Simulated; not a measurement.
## Relaxing zinc (hcp)

Computed with an electronic-structure code, DFT, PBEsol, plane waves (420 eV) with PAW, scalar-relativistic. The PAW files were generated under PBE, with cores re-solved for the functional.

k-point mesh 13×13×7, Fermi-Dirac smearing 0.1 eV, no spin polarisation. Cell and atoms relax.

Starting structure:

```yaml
crystal:
  lattice:
    - [2.6647980532, 0.0, 0.0]
    - [-1.3323990266, 2.30778281, 0.0]
    - [0.0, 0.0, 4.9467]
  atoms:
    - { symbol: Zn, position: [0.3333333333, 0.6666666667, 0.25] }
    - { symbol: Zn, position: [0.6666666667, 0.3333333333, 0.75] }
hamiltonian:
  xc: pbesol
  pseudopotentials:
    kind: paw
    paw:
      Zn: "pseudopotentials/Zn.paw"
basis:
  ecutwfc: 420
  fft_grid_basis: typed
kpoints:
  mp_grid: { grid: [13, 13, 7], shift: [0, 0, 0] }
magnetization:
  spin_polarized: false
scf:
  occupations: { method: fermi_dirac, width: 0.1 }
relax:
  max_steps: 60
  f_tol: 0.01
  cell: {}
```

Task: The pressure at the start is -5.4 GPa. By how much does the volume change?

Result: From 15.21 to 14.15 Å³ per atom, -7.0 %. The final cell has a = 2.609 Å, c = 4.800 Å (c/a = 1.839).

Task: How much energy does the relaxation gain?

Result: 18.9 meV per atom.

Path of the relaxation (the plane waves are chosen anew near the end, which can shift the energy a little):

```tsv
step	E − E(final) (meV/atom)	V (Å³/atom)	P (GPa)	max force (eV/Å)
0	18.86	15.211	-5.42	0.000
1	0.39	14.352	-1.30	0.000
2	-0.59	14.116	0.18	0.000
3	-0.59	14.151	-0.01	0.000
4	-0.59	14.153	0.00	0.000
5	0.00	14.153	-0.02	0.000
```

Time and hardware: a run of the PBEsol relaxation behind this (2 atoms in its input) took 1.7 s of wall time on 4 threads (processor not recorded). The program was a development build.
